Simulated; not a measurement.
## Stress against strain in GaAs

```
CELL_PARAMETERS angstrom
0.00000 2.82685 2.82685
2.82685 0.00000 2.82685
2.82685 2.82685 0.00000
ATOMIC_POSITIONS crystal
Ga 0.00000 0.00000 0.00000
As 0.75000 0.75000 0.75000
```

Atom numbers follow the list: Ga1, As2.

The cell is COD entry 9008845, as deposited and not checked against the literature; nothing was relaxed.

Computed with an electronic-structure code, DFT, LDA, all-electron LAPW, scalar-relativistic.

Numerical set-up: a Γ-centred 11×11×11 k mesh, Fermi–Dirac smearing of 0.05 eV, basis error target 0.5 meV/atom, no spin polarisation.

The strain is applied along the Cartesian axes of the cell as listed (the other components stay zero). Fractional coordinates are held (clamped ions).

σ is the change of stress from the unstrained cell, whose pressure is -1.85 GPa (positive in compression); in σ tension is positive, so slopes are stress–strain coefficients at that pressure.

Only quantities that a quadratic follows smoothly over the whole series are listed; rougher ones are left out.

```tsv
εxx = εyy	σzz (GPa)	σxx (GPa)
-0.0300	-3.21	-5.28
-0.0200	-2.01	-3.35
0.0000	0.00	0.00
0.0100	0.82	1.43
0.0200	1.55	2.72
0.0300	2.19	3.89
```

Fit the series and read off the stiffness at zero strain.

Least-squares fits y = p0 + p1 x + p2 x² to the rows give σzz (GPa): p1 = 89.6, p2 = -560; σxx (GPa): p1 = 152, p2 = -760. So 2 C12 = 90 GPa and C11 + C12 = 152 GPa.

One run, at εxx = εyy = -0.0100, is withheld. Predict its row.

The fits give -0.96, -1.61; the run gave -0.94, -1.59.

Timing: 7 timed runs behind this (inputs of 2 atoms) needed 33 to 46 s of wall time each (median 34 s), on one thread of Arm Neoverse V2 or Intel Xeon 6975P-C (Granite Rapids). Launch command: `dft run input.yaml --threads 1 --pin off --max-ram 3072MiB --backend cpu --events-out ev --progress --plain --runs-dir out`. The hosts were shared with other jobs. The program was a development build.
